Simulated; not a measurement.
All cells below were computed with r2SCAN (plane-wave PAW, no spin polarisation, atoms fixed as given).

Problem. Rank them by the largest force on an atom, smallest first.
A.
Rb2PtCl6 (500 eV, 5×5×5 mesh on the cell that ran, as a rule the primitive one, gaussian 0.1266 eV)
```cif
data_structure
_symmetry_space_group_name_H-M 'Fm-3m'
_symmetry_Int_Tables_number 225
_cell_length_a 10.0973
_cell_length_b 10.0973
_cell_length_c 10.0973
_cell_angle_alpha 90.000
_cell_angle_beta 90.000
_cell_angle_gamma 90.000
_cell_volume 1029.48
loop_
_atom_site_label
_atom_site_type_symbol
_atom_site_symmetry_multiplicity
_atom_site_Wyckoff_symbol
_atom_site_fract_x
_atom_site_fract_y
_atom_site_fract_z
_atom_site_occupancy
Pt1 Pt 4 a 0.00000 0.00000 0.00000 1
Rb1 Rb 8 c 0.25000 0.75000 0.75000 1
Cl1 Cl 24 e 0.24000 0.00000 0.00000 1
```
B.
AgBiO3 (500 eV, 6×6×6 mesh on the cell that ran, as a rule the primitive one, fermi-dirac 0.0249 eV)
```cif
data_structure
_symmetry_space_group_name_H-M 'R-3:H'
_symmetry_Int_Tables_number 148
_cell_length_a 5.6444
_cell_length_b 5.6444
_cell_length_c 16.1279
_cell_angle_alpha 90.000
_cell_angle_beta 90.000
_cell_angle_gamma 120.000
_cell_volume 444.99
loop_
_atom_site_label
_atom_site_type_symbol
_atom_site_symmetry_multiplicity
_atom_site_Wyckoff_symbol
_atom_site_fract_x
_atom_site_fract_y
_atom_site_fract_z
_atom_site_occupancy
O1 O 18 f 0.27700 0.95800 0.26050 1
Bi1 Bi 6 c 0.33333 0.66667 0.00707 1
Ag1 Ag 6 c 0.00000 0.00000 0.13120 1
```
C.
Y (500 eV, 12×12×12 mesh on the cell that ran, as a rule the primitive one, fermi-dirac 0.1 eV)
Space group Im-3m (No. 229). a = 3.772 Å, b = 3.772 Å, c = 3.772 Å, α = 90.00°, β = 90.00°, γ = 90.00°
| atom | site | symmetry | x | y | z |
| --- | --- | --- | --- | --- | --- |
| Y | 2a | m-3m | 0.0000 | 0.0000 | 0.0000 |

Solution. C (0.00 eV/Å), B (0.44 eV/Å), A (1.04 eV/Å).

Origins: AgBiO3, a database entry at a rescaled volume; Rb2PtCl6, a known structure type with other elements, at an estimated volume; Y, a known structure type with other elements, at an estimated volume. Caveats for one or more cells: many states at the Fermi level without spin polarisation, so a magnetic state may lie lower.

Run times: 3 timed runs behind this took 8.4 s to 2.1 min of wall time each, on one thread (processor not recorded). The program was a development build.
